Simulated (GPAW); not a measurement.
Crystal: V.

```
V
1.0
    -1.51435    1.51435    1.51435
     1.51435   -1.51435    1.51435
     1.51435    1.51435   -1.51435
V
1
Direct
  0.00000 0.00000 0.00000
```

| Item | Value |
| --- | --- |
| Program | GPAW 26.7.0 |
| Task | relaxation of cell and atoms |
| Functional | LDA |
| Potentials or basis | the program's PAW data sets (release 1.2.1) made for this functional |
| Cutoff | 600 eV |
| Basis | pw |
| k mesh | 12 × 12 × 12 |
| Occupations | fermi-dirac, width 0.05 eV |
| Spin | collinear spin, ferromagnetic start |
| Starting moments | [2.0] μB |

At the start: pressure -17.1 GPa; volume 13.89 Å³/atom.

Q: How do energy, volume and symmetry change on relaxing?

A: Over 7 steps the energy falls by 77.9 meV/atom and the volume is 12.55 Å³/atom (-9.6 %); space group Im-3m (No. 229, to 0.05 Å); moment 0.00 μB per cell.

The path:
| step | energy change (eV) | largest force (eV/Å) | pressure (GPa) | volume (Å³) |
| --- | --- | --- | --- | --- |
| 1 | 0.0000 | 0.0000 | -17.10 | 13.89 |
| 2 | -0.0523 | 0.0000 | -10.39 | 13.29 |
| 3 | -0.0768 | 0.0000 | 2.77 | 12.38 |
| 4 | -0.0771 | 0.0000 | 2.43 | 12.40 |
| 5 | -0.0775 | 0.0000 | 1.80 | 12.44 |
| 6 | -0.0778 | 0.0000 | 0.95 | 12.49 |
| 7 | -0.0779 | 0.0000 | 0.01 | 12.55 |

Final structure:
```
CELL_PARAMETERS angstrom
-1.46399 1.46399 1.46399
1.46399 -1.46399 1.46399
1.46399 1.46399 -1.46399
ATOMIC_POSITIONS crystal
V 0.00000 0.00000 0.00000
```

Caveat: each step starts from the last one's moments, so a moment once lost doesn't come back; the real-space grid changes only in steps as the cell moves.

The LDA cell relaxation behind this took 74 s (wall time) on one thread of Intel Xeon Platinum 8488C (Sapphire Rapids). The host was shared with other jobs.
